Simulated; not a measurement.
A run of the program:

Contents of input.yaml:

```yaml
crystal:
  lattice:
    - [3.044, 0.0, 0.0]
    - [0.0, 3.044, 0.0]
    - [0.0, 0.0, 3.044]
  atoms:
    - { symbol: Rh, position: [0.517245, 0.489064, 0.511209], spin: 0.6 }
    - { symbol: Mn, position: [-0.004381, -0.015615, 0.010421], spin: 4.0 }
hamiltonian:
  xc: pbe
  pseudopotentials: { kind: paw }
magnetization:
  spin_polarized: true
kpoints:
  mp_grid: { grid: [9, 9, 9] }
scf:
  occupations: { method: fermi_dirac, width: 0.05 }
output:
  forces: true
  stress: true
  eigenvalues: true
```

Potentials or basis: built-in PAW.

Launch:

```bash
$ dft run input.yaml --threads 2 --pin off --max-ram 5120MiB --backend cpu --events-out ev --progress --plain --runs-dir out
```

Hardware: 2 threads of Intel(R) Xeon(R) 6975P-C (Granite Rapids) (shared host).

How long does it take, and how much memory?

It took 15 s on 2 threads of Intel(R) Xeon(R) 6975P-C (Granite Rapids), on a shared host, peak memory 0.77 GiB. Counts: scf iterations 11, plane waves 515, k points 365, bands 23.
